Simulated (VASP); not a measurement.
Crystal: CaHg.

```xyz
2
Lattice="3.7547 0.0000 0.0000 0.0000 3.7547 0.0000 0.0000 0.0000 3.7547" Properties=species:S:1:pos:R:3 pbc="T T T"
Ca    0.0000    0.0000    0.0000
Hg    1.8773    1.8773    1.8773
```

The cell comes from a database or a generator and needn't be the stable form of this composition.

```yaml
Program: VASP 6.6.1
Task: relaxation of cell and atoms
Functional: PBE
Potentials_or_basis: VASP PAW PBE potentials, release 64 (Ca_sv, Hg)
Cutoff: 600 eV
k_mesh: 12 × 12 × 12
Occupations: gaussian, width 0.1 eV
Spin: no spin polarisation
```

At the start: pressure 1.5 GPa; volume 26.47 Å³/atom.

**Question.** How do energy, volume and symmetry change on relaxing?

**Answer.** Over 3 steps the energy falls by 4.6 meV/atom and the volume is 27.49 Å³/atom (+3.9 %); space group Pm-3m (No. 221, to 0.05 Å).

Step by step:
```csv
step,energy change (eV),largest force (eV/Å),pressure (GPa),volume (Å³)
1,0.0000,0.0000,1.47,52.93
2,-0.0092,0.0000,0.11,54.82
3,-0.0092,0.0000,0.00,54.99
```

Final structure:
```yaml
crystal:
  lattice:
    - [3.80265, 0.00000, 0.00000]
    - [0.00000, 3.80265, 0.00000]
    - [0.00000, 0.00000, 3.80265]
  atoms:
    - { symbol: Ca, position: [0.00000, 0.00000, 0.00000] }
    - { symbol: Hg, position: [0.50000, 0.50000, 0.50000] }
```

Time and hardware: the PBE cell relaxation behind this (2 atoms in its input) took 2.7 min (wall time) on one MPI rank of Intel Xeon Platinum 8488C (Sapphire Rapids). The command was `mpirun -np 1 vasp_std > vasp.out`. The host was shared, so the time is rough.
